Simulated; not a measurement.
Set up this calculation, as the native input.

```yaml
Task: single point
Functional: PBEsol
Potentials_or_basis: built-in PAW
Cutoff: "420 eV (not typed: the program's choice for these potentials)"
k_mesh: 9 × 9 × 9
Occupations: fermi-dirac, width 0.05 eV
Spin: no spin polarisation
```

YSi2Ir2:

```
Ir Y Si
1.0
    -2.02500    2.02500    4.95250
     2.02500   -2.02500    4.95250
     2.02500    2.02500   -4.95250
Ir Y Si
2 1 2
Direct
  0.24560 0.75312 0.50181
  0.75031 0.24680 0.49069
  0.01473 0.00283 0.02232
  0.63283 0.63863 0.01162
  0.37320 0.35302 0.98374
```

The cell isn't the ideal one: atoms moved at random, drawn with an rms of 0.05 Å.

One way to write it, as run:

input.yaml

```yaml
crystal:
  lattice:
    - [-2.025, 2.025, 4.9525]
    - [2.025, -2.025, 4.9525]
    - [2.025, 2.025, -4.9525]
  atoms:
    - { symbol: Ir, position: [0.245602, 0.753116, 0.501808] }
    - { symbol: Ir, position: [0.750309, 0.2468, 0.490687] }
    - { symbol: "Y", position: [0.014726, 0.002834, 0.022318] }
    - { symbol: Si, position: [0.632829, 0.638626, 0.01162] }
    - { symbol: Si, position: [0.373196, 0.353019, -0.01626] }
hamiltonian:
  xc: pbesol
  pseudopotentials: { kind: paw }
kpoints:
  mp_grid: { grid: [9, 9, 9] }
scf:
  occupations: { method: fermi_dirac, width: 0.05 }
output:
  forces: true
  stress: true
  eigenvalues: true
```

Potentials or basis: built-in PAW.

Launch:

```bash
$ dft run input.yaml --threads 2 --pin off --max-ram 5632MiB --backend cpu --events-out ev --progress --plain --runs-dir out
```

It gave:

```yaml
Pressure: 3.2 GPa
Largest_force: 2.277 eV/Å
Band_gap_on_the_k_mesh: none (metal or under the smearing width)
```

Caveat: the PAW data sets come from PBE, with cores solved anew for the run's functional, which leaves a small shift of forces and pressure.

It took 87 s on 2 threads of Arm Neoverse N1, with other jobs on the host, peak memory 0.89 GiB.
